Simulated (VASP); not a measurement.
Write the native input for VASP 6.6.1 that does the following.

- Task: single point
- Functional: BEEF-vdW
- Potentials or basis: VASP PAW PBE potentials, release 64 (Pd, As, Ca_pv)
- Cutoff: 500 eV
- k mesh: 7 × 7 × 7
- Occupations: gaussian, width 0.05 eV
- Spin: spin-orbit coupling, no magnetisation
- Further INCAR settings: ALGO = Normal; EDIFF = 1e-07; NBANDS = 53

The structure of CaAs2Pd2 lies in POSCAR:

```
CaAs2Pd2
1.0
   -2.1548951894      2.1548951894      5.1133625126
    2.1548951894     -2.1548951894      5.1133625126
    2.1548951894      2.1548951894     -5.1133625126
Pd As Ca
2 2 1
Direct
    0.2500000000      0.7500000000      0.5000000000
    0.7500000000      0.2500000000      0.5000000000
    0.6202526800      0.6202526800      0.0000000000
    0.3797473200      0.3797473200      0.0000000000
    0.0000000000      0.0000000000      0.0000000000
```

The cell is a database's computed one.

One way to write it, as run:

INCAR

```
SYSTEM = CaAs2Pd2
PREC = Accurate
ENCUT = 500
EDIFF = 1E-7
ISMEAR = 0
SIGMA = 0.05
LREAL = .FALSE.
LASPH = .TRUE.
NELM = 60
ALGO = Normal
ISIF = 2
LWAVE = .FALSE.
LCHARG = .TRUE.
LNONCOLLINEAR = .TRUE.
MAGMOM = 0 0 0 0 0 0 0 0 0 0 0 0 0 0 0
LORBIT = 11
LSORBIT = .TRUE.
GGA_COMPAT = .FALSE.
LMAXMIX = 4
GGA = BF
LUSE_VDW = .TRUE.
ZAB_VDW = -1.8867
LVHAR = .TRUE.
NBANDS = 53
```

KPOINTS

```
Automatic mesh
0
G
  7 7 7
  0 0 0
```

Potentials or basis: VASP PAW PBE potentials, release 64 (Pd, As, Ca_pv).

Launch:

```sh
$ cat potpaw_PBE.64/Pd/POTCAR potpaw_PBE.64/As/POTCAR potpaw_PBE.64/Ca_pv/POTCAR > POTCAR
$ mpirun -np 1 vasp_ncl > vasp.out
```

Results of the run:

| Property | Result |
| --- | --- |
| Pressure | 4.3 GPa |
| Largest force | 0.236 eV/Å |
| Valence electrons inside the program's atomic spheres | Pd 9.60; As 2.77; Ca 6.74 |

Caveat: the PAW data sets were made with another functional, which shifts forces and pressure a little.

Wall time 12 min on 1 thread of Intel(R) Xeon(R) 6975P-C (Granite Rapids), with other jobs on the host, peak memory 1.6 GiB.
